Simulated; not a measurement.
Li3In2: competing structures

Level of theory: DFT PBE, scalar-relativistic, plane waves, PAW. All cells share a 420 eV cutoff and Γ-centred k meshes spaced at most 0.3 Å⁻¹ (0.19 for metals, 2π included).

Temperature and zero-point effects are left out. The comparison covers the computed candidates alone. The k mesh leaves about 4 meV/atom of noise in metals. No run is spin-polarised.

| # | started from | space group | atoms | V (Å³/atom) | ΔE (meV/atom) | gap on mesh (eV) |
| --- | --- | --- | --- | --- | --- | --- |
| 1 | database cell | R-3m (No. 166) | 5 | 19.3 | 0 | 0.00 |
| 2 | sites of a reported Ga3Ni2 cell | P-3m1 (No. 164) | 5 | 22.3 | 90 | 0.00 |

The lowest structure: Space group R-3m (No. 166), trigonal, a = 4.769 Å, c = 14.662 Å. Li on Wyckoff site a (1 atom of the primitive cell) has 6 Li at 2.94 Å, 2 In at 3.06 Å and 6 In at 3.31 Å; around Li on Wyckoff site c (2 atoms of the primitive cell) lie 4 Li at 2.80–2.94 Å, 4 In at 2.86–2.87 Å, 3 In at 3.41 Å and 3 Li at 3.45 Å; around In lie 4 Li at 2.86–2.87 Å, 3 In at 3.01 Å, 1 Li at 3.06 Å and 6 Li at 3.31–3.41 Å. Its energy against the elements is -0.31 eV/atom. Energies over the elements count from the lowest elemental structures computed at the same level, with no empirical corrections.

Space group R-3m:H (No. 166). a = 4.769 Å, b = 4.769 Å, c = 14.662 Å, α = 90.00°, β = 90.00°, γ = 120.00°
```tsv
atom	site	symmetry	x	y	z
Li	3a	-3m	0.0000	0.0000	0.0000
Li	6c	3m	0.6667	0.3333	0.7377
In	6c	3m	0.0000	0.0000	0.7916
```

The second: Space group P-3m1 (No. 164), trigonal, a = 4.696 Å, c = 5.845 Å. Li on Wyckoff site a (1 atom of the primitive cell) has 6 In at 2.83 Å and 6 Li at 3.44 Å; around Li on Wyckoff site d (2 atoms of the primitive cell) lie 5 In at 2.92–3.01 Å, 3 Li at 3.16 Å and 3 Li at 3.44 Å; around In lie 8 Li at 2.83–3.01 Å and 3 In at 3.15 Å.

Cost: 7 of the runs behind this took 3.3 s to 2.4 min of wall time each (median 68 s), on 1 to 2 threads of various AMD EPYC, Arm Neoverse and Intel Xeon processors (where recorded). Launch command of the longest: `dft run input.yaml --threads 1 --pin off --max-ram 2560MiB --backend cpu --events-out ev --progress --plain --runs-dir out`. Some hosts were shared with other jobs. The program was a development build.
